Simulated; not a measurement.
**ScS under changes of volume**

One of the cells (17.233 Å³/atom); the others are scaled copies at fixed shape and fractional positions:

```
CELL_PARAMETERS angstrom
0.00000 2.58300 2.58300
2.58300 0.00000 2.58300
2.58300 2.58300 0.00000
ATOMIC_POSITIONS crystal
Sc 0.50000 0.50000 0.50000
S 0.00000 0.00000 0.00000
```

* Program: an electronic-structure code
* Functional: revPBE0
* Potentials or basis: built-in PAW
* Cutoff: 420 eV (not typed: the program's choice for these potentials)
* k mesh: 5 × 5 × 5
* Occupations: fermi-dirac, width 0.05 eV
* Spin: no spin polarisation

```tsv
volume (Å³/atom)	energy over the lowest point (meV/atom)	pressure (GPa)
16.199	?	?
16.544	25.89	7.9
16.889	11.83	5.2
17.233	3.38	2.7
17.578	0.00	0.5
17.923	1.17	-1.5
18.267	6.48	-3.4
```

What does the run at 16.199 Å³/atom give?

Energy over the lowest point 46.17 meV/atom; pressure 11.0 GPa.

Worked out: A Birch-Murnaghan fit of order 3 (a polynomial in V^(-2/3)) to the other rows has its minimum at 17.66 Å³/atom with B0 = V·E''(V) = 106 GPa and B' = 4.2. It gives 46.17 meV/atom at 16.199 Å³/atom, against the run's 46.17, and -dE/dV = 11.0 GPa, against 11.0.

Energies are extrapolated to zero smearing.

Caveats: all runs use coarse meshes; the PAW data sets come from PBE, with cores solved anew for the run's functional, which leaves a small shift of forces and pressure; the thresholds are loose for stress.

Timing: 7 timed runs behind this (revPBE0 single point; inputs of 2 atoms) needed 9.5 to 12 s of wall time each (median 9.7 s), on 2 threads of AMD EPYC 7B13 (Zen 3). Launch command: `dft run input.yaml --threads 2 --pin off --max-ram 5632MiB --backend cpu --events-out ev --progress --plain --runs-dir out`. The hosts were shared, so the times are rough. The program was a development build.
